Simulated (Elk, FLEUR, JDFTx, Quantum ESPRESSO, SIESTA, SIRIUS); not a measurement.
**C: 7 runs at one level of theory**

```
CELL_PARAMETERS angstrom
0.00000 1.78337 1.78337
1.78337 0.00000 1.78337
1.78337 1.78337 0.00000
ATOMIC_POSITIONS crystal
C 0.75000 0.75000 0.75000
C 0.50000 0.50000 0.50000
```

Alike in all runs: task equation of state; functional LDA; k mesh 13 × 13 × 13; occupations fermi-dirac, width 0.05 eV; no spin polarisation; no spin-orbit coupling. LDA stands for any of its common fits.

| program and potentials | plane-wave cutoff (eV) | notes | equilibrium volume (Å³/atom) | bulk modulus (GPa) |
| --- | --- | --- | --- | --- |
| SIESTA, files PseudoDojo sr-lda-0.4.1-standard, DZP (energy shift 0.003 Ry) | - | atomic basis | 5.63 | 453.8 |
| JDFTx, PseudoDojo-SR-LDA-0.4.1-standard with smoothed tails | 1116 | - | 5.53 | 465.1 |
| Quantum ESPRESSO, PseudoDojo 0.4.1 SR LDA standard | 1116 | - | 5.53 | 465.3 |
| SIRIUS, all-electron FP-LAPW, apw+lo standard | - | - | 5.51 | 469.1 |
| JDFTx, PseudoDojo-SR-LDA-0.4.1-standard | 1116 | - | 5.53 | 465.3 |
| Elk, all-electron APW+lo, large basis | - | - | ? | ? |
| FLEUR, all-electron, FLAPW | - | - | 5.51 | 468.2 |

Problem. Estimate from the other rows what the run with Elk, all-electron APW+lo, large basis gave.

Solution. Equilibrium volume 5.51 Å³/atom; bulk modulus 467.8 GPa. The other rows, which needn't bracket it: equilibrium volume 5.51 to 5.63; bulk modulus 453.8 to 469.1.

Timing: of the runs behind this (inputs of 2 atoms), LDA equation of state in Quantum ESPRESSO, 51 s on one thread. Time covers all that its run computed. The hosts were shared, so the times are rough. The version of Quantum ESPRESSO was 7.5.
